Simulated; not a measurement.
**Straining OsRu**

Method: DFT PBE, scalar-relativistic, plane waves, PAW. Run with 420 eV cutoff, 18×18×10 k-mesh, Gaussian smearing of 0.10 eV, no spin polarisation.

Starting point, cell and atoms relaxed:

```yaml
crystal:
  lattice:
    - [2.73519, 0.00000, 0.00000]
    - [-1.36759, 2.36874, 0.00000]
    - [0.00000, 0.00000, 4.32807]
  atoms:
    - { symbol: Ru, position: [0.33333, 0.66667, 0.00000] }
    - { symbol: Os, position: [0.66667, 0.33333, 0.50000] }
```

Deformation: c alone is stretched, the rest of the cell is held and the atoms relax, all within the symmetry that the strain leaves. Energies are extrapolated to zero smearing. Stress is positive in compression, on the Cartesian axes of the cell above.

Spin–orbit coupling is left out, which can shift energies with elements as heavy as these.

| strain (%) | ΔE (meV/atom) | a (Å) | b (Å) | c (Å) | σxx (GPa) | σyy (GPa) | σzz (GPa) |
| --- | --- | --- | --- | --- | --- | --- | --- |
| -6.0 | 127.4 | 2.735 | 2.735 | 4.068 | 15.94 | 15.94 | 52.87 |
| -4.0 | 53.9 | 2.735 | 2.735 | 4.155 | 9.82 | 9.82 | 32.42 |
| -2.0 | ? | 2.735 | 2.735 | 4.242 | ? | ? | ? |
| +0.0 | 0.0 | 2.735 | 2.735 | 4.328 | -0.02 | -0.02 | -0.02 |
| +2.0 | 11.5 | 2.735 | 2.735 | 4.415 | -3.64 | -3.64 | -13.15 |
| +4.0 | ? | 2.735 | 2.735 | 4.501 | ? | ? | ? |
| +6.0 | 95.6 | 2.735 | 2.735 | 4.588 | -8.93 | -8.93 | -34.01 |

Q: Fill in the row at -2.0 %.

A: ΔE 12.9 meV/atom; σxx 4.46 GPa; σyy 4.46 GPa; σzz 15.05 GPa.

Q: Fill in the row at +4.0 %.

A: ΔE 44.5 meV/atom; σxx -6.58 GPa; σyy -6.58 GPa; σzz -24.42 GPa.

Time and hardware: 7 of the runs behind this (PBE single point; inputs of 2 atoms) needed 7.3 to 7.5 s of wall time each (median 7.3 s), on one thread (processor not recorded). The program was a development build.
